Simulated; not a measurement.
## Clamped-ion strain scan in AlAs

The calculation used DFT PBE, scalar-relativistic, plane waves, PAW. Settings: plane waves to 420 eV, k-mesh 20×20×20 (Γ-centred), Gaussian smearing 0.15 eV. No spin polarisation. Energies are free energies at this smearing, counted from the undisturbed cell; pressure is positive in compression.

The undisturbed cell (relaxed at this level; with this scan's settings it stands at -0.1 GPa; this rock-salt form isn't the usual structure):

```xyz
2
Lattice="0.0000 2.6523 2.6523 2.6523 0.0000 2.6523 2.6523 2.6523 0.0000" Properties=species:S:1:pos:R:3 pbc="T T T"
Al    2.6523    2.6523    2.6523
As    0.0000    0.0000    0.0000
```

The cell is strained by ε times the Voigt pattern (0, 0, 0, 0, 0, 1) (xx, yy, zz, yz, xz, xy; engineering shear) with fractional coordinates fixed. The cell is metallic on the mesh throughout.

| ε | ΔE (meV/atom) |
| --- | --- |
| -0.0200 | 0.6 |
| -0.0100 | 0.2 |
| 0.0000 | 0.0 |
| 0.0025 | 0.0 |
| 0.0050 | 0.0 |
| 0.0075 | 0.1 |
| 0.0125 | 0.2 |
| 0.0150 | 0.3 |
| 0.0175 | 0.5 |

Task: Predict the stress summed along the pattern (GPa, tension positive) at each point.

Result:
| ε | stress summed along the pattern (GPa, tension positive) |
| --- | --- |
| -0.0200 | -0.52 |
| -0.0100 | -0.26 |
| 0.0000 | 0.00 |
| 0.0025 | 0.07 |
| 0.0050 | 0.13 |
| 0.0075 | 0.20 |
| 0.0125 | 0.33 |
| 0.0150 | 0.39 |
| 0.0175 | 0.46 |

Cost: 9 runs of about 4.9 core-minutes in all, on Arm Neoverse V1 (shared hosts).